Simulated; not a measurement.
## One relaxed cell of ZrCl4 at several levels

A database entry relaxed whole under r2SCAN at zero pressure (P2/c, No. 13):

```
Zr Cl
1.0
     6.50602    0.00000    0.07032
     0.00000    7.60048    0.00000
    -2.04957    0.00000    5.94324
Zr Cl
2 8
Direct
  0.00000 0.16214 0.25000
  0.00000 0.83786 0.75000
  0.22187 0.10502 0.99599
  0.77813 0.10502 0.50401
  0.77813 0.89498 0.00401
  0.22187 0.89498 0.49599
  0.74994 0.35787 0.02489
  0.25006 0.35787 0.47511
  0.25006 0.64213 0.97511
  0.74994 0.64213 0.52489
```

Its volume is 29.50 Å³ an atom, +6.0 % against the entry's 27.82, a cell as deposited in COD (1970).

Single points on this cell with plane-wave PAW DFT (r2SCAN 500 eV, hybrids 420 eV; fermi-dirac occupations of width 0.020 eV; no moments): r2SCAN on a 6×4×6 Γ-centred mesh; HSE06 on a 4×2×4 Γ-centred mesh; PBE0 on a 4×2×4 Γ-centred mesh.

Question: How do gap, pressure and charges move from level to level?

Answer: The runs give:

```tsv
level	gap (eV), or kind	pressure (GPa)	Bader charge of Zr (e)	Bader charge of Cl (e)
r2SCAN	4.06	0.0	+2.41	-0.60
HSE06	4.94	-0.2	+2.45	-0.61
PBE0	5.71	-0.2	+2.46	-0.62
```

Under r2SCAN the gap is 4.06 eV, over mesh and band path. HSE06 moves it by +0.88 eV and PBE0 by +1.64 eV; PBE0 keeps its exact exchange at long range, which widens the gap over HSE06's by 0.76 eV on their common mesh. The charge on Zr goes from +2.41 to +2.45 e under HSE06.

Caveats: the relaxation kept the start's symmetry; HSE06 is read on its mesh and at the zone's corners, PBE0 on its mesh alone; hybrid pressures are good to a few tenths of a GPa; no dispersion correction, so weakly bound layers or chains stand too far apart and gaps read wide; pressure is positive in compression.

Run times: 4 timed runs behind this (inputs of 10 atoms) took 70 s to 5 min of wall time each, on 4 threads of Intel Xeon Platinum 8375C (Ice Lake). Launch command: `dft run input.yaml --threads 4 --pin off --max-ram 10240MiB --backend cpu --events-out ev --progress --plain --runs-dir out`. The hosts were shared, so the times are rough. The program was a development build.
